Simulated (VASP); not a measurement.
# SnPd3 (Pm-3m) in VASP: single point with PBE

Aim: the single point of SnPd3 with PBE.

Everything below comes from runs of VASP 6.6.1. Logs are shortened: lines on timing, memory, paths and dates and some standing lists are left out, and cuts for length are marked.

## Step 1: The structure

It takes space group Pm-3m (No. 221, cubic). Conventional cell: a = 3.967 Å, b = 3.967 Å, c = 3.967 Å, α = 90.00°, β = 90.00°, γ = 90.00°. Sn (site symmetry m-3m) has 12 Pd at 2.81 Å as nearest neighbours. Pd (site symmetry 4/mmm) has 4 Sn at 2.81 Å and 8 Pd at 2.81 Å as nearest neighbours.

## Step 2: Single point, PBE

File INCAR:

```
SYSTEM = SnPd3
ALGO     = Normal         ! electronic algorithm
EDIFF    = 1E-6           ! SCF threshold, eV
ENCUT    = 520            ! plane-wave cutoff, eV
GGA      = PE             ! functional
ISIF     = 2              ! what is computed and relaxed
ISMEAR   = -1             ! smearing method
LASPH    = .TRUE.         ! aspherical terms in the spheres
LCHARG   = .TRUE.         ! write CHGCAR
LELF     = .TRUE.         ! ELF
LREAL    = .FALSE.        ! projectors in reciprocal space
LVHAR    = .TRUE.       
LWAVE    = .FALSE.        ! write WAVECAR
NBANDS   = 30             ! bands
NELM     = 100            ! most SCF steps
PREC     = Accurate       ! precision mode
SIGMA    = 0.05           ! smearing width, eV
```

File KPOINTS:

```
k-points
0
G
  10 10 10
  0 0 0
```

File POSCAR:

```
SnPd3
1.0
    3.9670000000      0.0000000000      0.0000000000
    0.0000000000      3.9670000000      0.0000000000
    0.0000000000      0.0000000000      3.9670000000
Sn Pd
1 3
Direct
    0.0000000000      0.0000000000      0.0000000000
    0.5000000000      0.5000000000      0.0000000000
    0.0000000000      0.5000000000      0.5000000000
    0.5000000000      0.0000000000      0.5000000000
```

Potentials or basis: VASP PAW PBE potentials, release 64 (Sn_d, Pd).

On the command line:

```bash
$ cat potpaw_PBE.64/Sn_d/POTCAR potpaw_PBE.64/Pd/POTCAR > POTCAR
$ mpirun -np 1 vasp_std > vasp.out
```

OUTCAR:

```text
SYSTEM = SnPd3
   EDIFF = 1E-6
   ENCUT = 520
   GGA = PE
   ISIF = 2
   ISMEAR = -1
   LASPH = .TRUE.
   LREAL = .FALSE.
   NELM = 100
   PREC = Accurate

 ion  position               nearest neighbor table
   1  0.000  0.000  0.000-   2 2.81   3 2.81   4 2.81   3 2.81   4 2.81   2 2.81   3 2.81   3 2.81
                             2 2.81   4 2.81   4 2.81   2 2.81
   2  0.500  0.500  0.000-   1 2.81   3 2.81   4 2.81   3 2.81   4 2.81   1 2.81   4 2.81   4 2.81
                             1 2.81   3 2.81   3 2.81   1 2.81
   3  0.000  0.500  0.500-   1 2.81   2 2.81   4 2.81   1 2.81   2 2.81   1 2.81   4 2.81   1 2.81
                             2 2.81   4 2.81   2 2.81   4 2.81
   4  0.500  0.000  0.500-   1 2.81   2 2.81   3 2.81   1 2.81   2 2.81   2 2.81   3 2.81   2 2.81
                             1 2.81   3 2.81   1 2.81   3 2.81

  LATTYP: Found a simple cubic cell.
 ALAT       =     3.9670000000

  Lattice vectors:

 A1 = (   3.9670000000,   0.0000000000,   0.0000000000)
 A2 = (   0.0000000000,   3.9670000000,   0.0000000000)
 A3 = (   0.0000000000,   0.0000000000,   3.9670000000)

Analysis of symmetry for initial positions (statically):
=====================================================================
 Subroutine PRICEL returns:
 Original cell was already a primitive cell.

 Routine SETGRP: Setting up the symmetry group for a
 simple cubic supercell.

 Subroutine GETGRP returns: Found 48 space group operations
 (whereof 48 operations were pure point group operations)
 out of a pool of 48 trial point group operations.

The static configuration has the point symmetry O_h .

Analysis of symmetry for dynamics (positions and initial velocities):
=====================================================================
 Subroutine PRICEL returns:
 Original cell was already a primitive cell.

 Routine SETGRP: Setting up the symmetry group for a
 simple cubic supercell.

 Subroutine GETGRP returns: Found 48 space group operations
 (whereof 48 operations were pure point group operations)
 out of a pool of 48 trial point group operations.

The dynamic configuration has the point symmetry O_h .

 Subroutine INISYM returns: Found 48 space group operations
 (whereof 48 operations are pure point group operations),
 and found     1 'primitive' translations

----------------------------------------------------------------------------------------

                                     Primitive cell

  volume of cell :      62.4290

  direct lattice vectors                    reciprocal lattice vectors
     3.967000000  0.000000000  0.000000000     0.252079657  0.000000000  0.000000000
     0.000000000  3.967000000  0.000000000     0.000000000  0.252079657  0.000000000
     0.000000000  0.000000000  3.967000000     0.000000000  0.000000000  0.252079657

  length of vectors
     3.967000000  3.967000000  3.967000000     0.252079657  0.252079657  0.252079657

  position of ions in fractional coordinates (direct lattice)
     0.000000000  0.000000000  0.000000000
     0.500000000  0.500000000  0.000000000
     0.000000000  0.500000000  0.500000000
     0.500000000  0.000000000  0.500000000

  ion indices of the primitive-cell ions
   primitive index   ion index
                 1           1
                 2           2
                 3           3
                 4           4

----------------------------------------------------------------------------------------

 KPOINTS: k-points

Automatic generation of k-mesh.
 Grid dimensions read from file:
 generate k-points for:   10   10   10

 Generating k-lattice:

  Cartesian coordinates                     Fractional coordinates (reciprocal lattice)
     0.025207966  0.000000000  0.000000000     0.100000000  0.000000000  0.000000000
     0.000000000  0.025207966  0.000000000     0.000000000  0.100000000  0.000000000
     0.000000000  0.000000000  0.025207966     0.000000000  0.000000000  0.100000000

  Length of vectors
     0.025207966  0.025207966  0.025207966

  Shift w.r.t. Gamma in fractional coordinates (k-lattice)
     0.000000000  0.000000000  0.000000000

 Subroutine IBZKPT returns following result:
 ===========================================

 Found     56 irreducible k-points:

 Following reciprocal coordinates:
            Coordinates               Weight
  0.000000  0.000000  0.000000      1.000000
  0.100000  0.000000  0.000000      6.000000
  0.200000  0.000000  0.000000      6.000000
  0.300000  0.000000  0.000000      6.000000
  0.400000  0.000000  0.000000      6.000000
  0.500000  0.000000  0.000000      3.000000
[... 16 lines left out ...]
  0.200000  0.100000  0.100000     24.000000
  0.300000  0.100000  0.100000     24.000000
 [... further k-points ...]
   k-points           NKPTS =     56   k-points in BZ     NKDIM =     56   number of bands    NBANDS=     30
   number of dos      NEDOS =    301   number of ions     NIONS =      4
   total plane-waves  NPLWV =  27000
   dimension x,y,z NGX =    30 NGY =   30 NGZ =   30
   dimension x,y,z NGXF=    60 NGYF=   60 NGZF=   60
   ions per type =               1   3
   NGX,Y,Z   is equivalent  to a cutoff of  12.57, 12.57, 12.57 a.u.
   NGXF,Y,Z  is equivalent  to a cutoff of  25.14, 25.14, 25.14 a.u.
 SYSTEM =  SnPd3
   PREC   = accura    normal or accurate (medium, high low for compatibility)
   ISTART =      0    job   : 0-new  1-cont  2-samecut
   ICHARG =      2    charge: 1-file 2-atom 10-const
   ISPIN  =      1    spin polarized calculation?
   LNONCOLLINEAR =      F non collinear calculations
   LSORBIT =      F    spin-orbit coupling
   LASPH  =      T    aspherical Exc in radial PAW
   ENCUT  =  520.0 eV  38.22 Ry    6.18 a.u.   7.38  7.38  7.38*2*pi/ulx,y,z
   NELM   =    100;   NELMIN=  2; NELMDL= -5     # of ELM steps
   EDIFF  = 0.1E-05   stopping-criterion for ELM
   LREAL  =      F    real-space projection
   EDIFFG = 0.1E-04   stopping-criterion for IOM
   NSW    =      0    number of steps for IOM
   IBRION =     -1    ionic relax: 0-MD 1-quasi-New 2-CG
   NFREE  =      0    steps in history (QN), initial steepest desc. (CG)
   ISIF   =      2    stress and relaxation
   ISYM   =      2    0-nonsym 1-usesym 2-fastsym
   POTIM  = 0.5000    time-step for ionic-motion
   TEBEG  =    0.0;   TEEND  =   0.0 temperature during run
   PSTRESS=    0.0 pullay stress
   NELECT =      44.0000    total number of electrons
   NUPDOWN=      -1.0000    fix difference up-down
   EMIN   =  10.00;   EMAX   =-10.00  energy-range for DOS
   EFERMI =   0.00;   METHOD = LEGACY
   ISMEAR =    -1;   SIGMA  =   0.05  broadening in eV -4-tet -1-fermi 0-gaus
   EFERMI_NEDOS =   21; number of points for ismear=-14 and -15
   IALGO  =     38    algorithm
   IMIX   =      4    mixing-type and parameters
     AMIX     =   0.40;   BMIX     =  1.00
     AMIX_MAG =   1.60;   BMIX_MAG =  1.00
  volume/ion in A,a.u.               =      15.61       105.32
  Fermi-wavevector in a.u.,A,eV,Ry     =   1.456901  2.753145 28.879209  2.122562
  Thomas-Fermi vector in A             =   2.573766
   LORBIT       =      0    0 simple, 1 ext, 2 COOP (PROOUT), +10 PAW based schemes
   GGA     = PE    functional components
   LHFCALC =     F    Hartree Fock is set to
   AEXX    =    0.0000 exact exchange contribution
   IVDW    =     0    specifies the selected vdW correction
   LEPSILON=     F    determine dielectric tensor
   LRPA    =     F    only Hartree local field effects (RPA)
 non-spin polarized calculation
  energy-cutoff  :      520.00
  volume of cell :       62.43
 maximum number of plane-waves:      1743
 NGX is ok and might be reduce to    30
   NGX = 15   NGY = 15   NGZ = 15

 number of electron      43.9999996 magnetization

 Free energy of the ion-electron system (eV)
  ---------------------------------------------------
  ext. energy  EPLUGINS =         0.00000000
  ---------------------------------------------------
  free energy    TOTEN  =       -21.41429958 eV

  energy without entropy =      -21.40654516  energy(sigma->0) =      -21.41042237

 E-fermi :  10.9701     XC(G=0): -12.9435

 val. band max:       10.9429065650   @ k =   0.5000   0.0000   0.0000
 cond. band min:      10.9785614527   @ k =   0.3000   0.3000   0.3000
 fundamental gap:      0.0356548877
 Fermi energy:        10.9701117418

 k-point     1 :       0.0000    0.0000    0.0000
  band No.  band energies     occupation
      1     -10.4416      2.00000
      2     -10.4416      2.00000
      3     -10.4239      2.00000
      4     -10.4239      2.00000
      5     -10.4239      2.00000
      6       0.5469      2.00000
[... 22 lines left out ...]
     29      20.2173      0.00000
     30      20.2173      0.00000

 k-point     2 :       0.1000    0.0000    0.0000
  band No.  band energies     occupation
      1     -10.4404      2.00000
      2     -10.4375      2.00000
      3     -10.4237      2.00000
      4     -10.4229      2.00000
      5     -10.4229      2.00000
      6       0.6464      2.00000
[... 22 lines left out ...]
     29      20.1926      0.00000
     30      20.3332      0.00000

 k-point     3 :       0.2000    0.0000    0.0000
  band No.  band energies     occupation
      1     -10.4375      2.00000
      2     -10.4268      2.00000
      3     -10.4231      2.00000
      4     -10.4204      2.00000
      5     -10.4204      2.00000
      6       0.9365      2.00000
[... 22 lines left out ...]
     29      19.7935      0.00000
     30      20.8704      0.00000

 k-point     4 :       0.3000    0.0000    0.0000
  band No.  band energies     occupation
      1     -10.4339      2.00000
      2     -10.4224      2.00000
      3     -10.4172      2.00000
      4     -10.4172      2.00000
      5     -10.4135      2.00000
      6       1.3852      2.00000
[... 616 lines left out ...]
     29      20.3040      0.00000
     30      20.3040      0.00000

 k-point    23 :       0.2000    0.1000    0.1000
  band No.  band energies     occupation
      1     -10.4323      2.00000
      2     -10.4251      2.00000
      3     -10.4209      2.00000
      4     -10.4197      2.00000
      5     -10.4193      2.00000
      6       1.1212      2.00000
[... 22 lines left out ...]
     29      19.4242      0.00000
     30      20.8185      0.00000

 k-point    24 :       0.3000    0.1000    0.1000
  band No.  band energies     occupation
      1     -10.4293      2.00000
      2     -10.4214      2.00000
      3     -10.4183      2.00000
      4     -10.4174      2.00000
      5     -10.4099      2.00000
      6       1.5514      2.00000
[... 22 lines left out ...]
     29      20.4159      0.00000
     30      21.5013      0.00000

 [... further k-points ...]

------------------------ aborting loop because EDIFF is reached ----------------------------------------

  FORCE on cell =-STRESS in cart. coord.  units (eV):
  Direction    XX          YY          ZZ          XY          YZ          ZX
  --------------------------------------------------------------------------------------
  -------------------------------------------------------------------------------------
  Total        3.6551398      3.6551398      3.6551398      0.0000000     -0.0000000      0.0000000
  in kB       93.8054283     93.8054283     93.8054283      0.0000000     -0.0000000      0.0000000
  external PRESSURE =      93.8054283 kB  Pullay stress =       0.0000000 kB

 VOLUME and BASIS-vectors are now :
 -----------------------------------------------------------------------------
  energy-cutoff  :      520.00
  volume of cell :       62.43
      direct lattice vectors                 reciprocal lattice vectors
     3.967000000  0.000000000  0.000000000     0.252079657  0.000000000  0.000000000
     0.000000000  3.967000000  0.000000000     0.000000000  0.252079657  0.000000000
     0.000000000  0.000000000  3.967000000     0.000000000  0.000000000  0.252079657

 POSITION                                       TOTAL-FORCE (eV/Angst)
 -----------------------------------------------------------------------------------
      0.00000      0.00000      0.00000         0.000000      0.000000      0.000000
      1.98350      1.98350      0.00000         0.000000      0.000000      0.000000
      0.00000      1.98350      1.98350         0.000000      0.000000      0.000000
      1.98350      0.00000      1.98350         0.000000      0.000000      0.000000
 -----------------------------------------------------------------------------------
    total drift:                                0.000000      0.000000     -0.000000

  FREE ENERGIE OF THE ION-ELECTRON SYSTEM (eV)
  ---------------------------------------------------
  free  energy   TOTEN  =       -21.4142995824 eV

  energy  without entropy=      -21.4065451590  energy(sigma->0) =      -21.41042237
```

Wall time 66 s (1 thread of Intel Xeon Platinum 8488C (Sapphire Rapids), shared host); peak memory 0.23 GiB.

Results:

```
Free energy            : -21.4143 eV
Pressure               : 9.4 GPa
Band gap on the k mesh : none (metal or under the smearing width)
```

Levels at points of the mesh, in eV from the Fermi level:
| k point | band 19 | band 20 | band 21 | band 22 | band 23 | band 24 | band 25 | band 26 |
| --- | --- | --- | --- | --- | --- | --- | --- | --- |
| (0.00, 0.00, 0.00) | -0.20 | -0.20 | -0.20 | -0.03 | -0.03 | -0.03 | 4.26 | 7.59 |
| (0.50, 0.00, 0.00) | -1.85 | -1.76 | -0.96 | -0.03 | 4.16 | 4.16 | 4.19 | 6.22 |
| (0.50, 0.50, 0.00) | -1.76 | -1.49 | -1.21 | -1.08 | 0.95 | 0.95 | 6.19 | 6.52 |
| (0.50, 0.50, 0.50) | -1.76 | -1.76 | -0.39 | -0.39 | -0.39 | 0.65 | 0.96 | 4.94 |
